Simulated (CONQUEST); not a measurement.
## CdTe under changes of volume

One of the cells (32.922 Å³/atom); the others are scaled copies at fixed shape and fractional positions:

```
CELL_PARAMETERS angstrom
4.53255 0.00000 0.00000
0.00000 4.53255 0.00000
0.00000 0.00000 6.41000
ATOMIC_POSITIONS crystal
Te 0.00000 0.50000 0.25000
Te 0.50000 0.00000 0.75000
Cd 0.00000 0.00000 0.00000
Cd 0.50000 0.50000 0.50000
```

```yaml
Program: CONQUEST 1.3
Functional: PBE
Potentials_or_basis: PseudoDojo NC PBE, SZ, grid of 48 × 48 × 60 points
k_mesh: 6 × 6 × 4
Occupations: fermi-dirac, width 0.05 eV
Spin: no spin polarisation
```

| volume (Å³/atom) | energy over the lowest point (meV/atom) | pressure (GPa) | gap on the mesh (eV) |
| --- | --- | --- | --- |
| 30.947 | 257.87 | 15.0 | 0.79 |
| 31.605 | 199.87 | 13.3 | 0.67 |
| 32.263 | 148.52 | 11.7 | 0.56 |
| 32.922 | 103.63 | 10.1 | 0.46 |
| 33.580 | 64.33 | 9.0 | 0.36 |
| 34.239 | ? | ? | ? |
| 34.897 | 0.00 | 6.7 | 0.18 |

Question: What does the run at 34.239 Å³/atom give?

Answer: Energy over the lowest point 29.82 meV/atom; pressure 7.8 GPa; gap on the mesh 0.27 eV.

Worked out: A Birch-Murnaghan fit of order 3 (a polynomial in V^(-2/3)) to the other rows has no minimum within the range. It gives 29.89 meV/atom at 34.239 Å³/atom, against the run's 29.82, and -dE/dV = 7.8 GPa, against 7.8. A straight line through the other rows of the gap, of slope -5.06 eV per unit of ln V, gives 0.27 eV, against the run's 0.27.

Energies are extrapolated to zero smearing.

Caveats: the atomic basis is small; spin-orbit coupling is left out, which moves the levels of the heavy elements; the basis of atomic orbitals isn't converged, which shifts pressures, moduli and gaps; the run breaks the cell's symmetry a little (some runs).

A mesh can miss the band edges.

Time and hardware: 7 timed runs behind this (PBE equation of state) took 15 to 17 s of wall time each (median 15 s), on one thread of AMD EPYC 7B13 (Zen 3). Launch command: `Conquest`. The hosts were shared with other jobs.
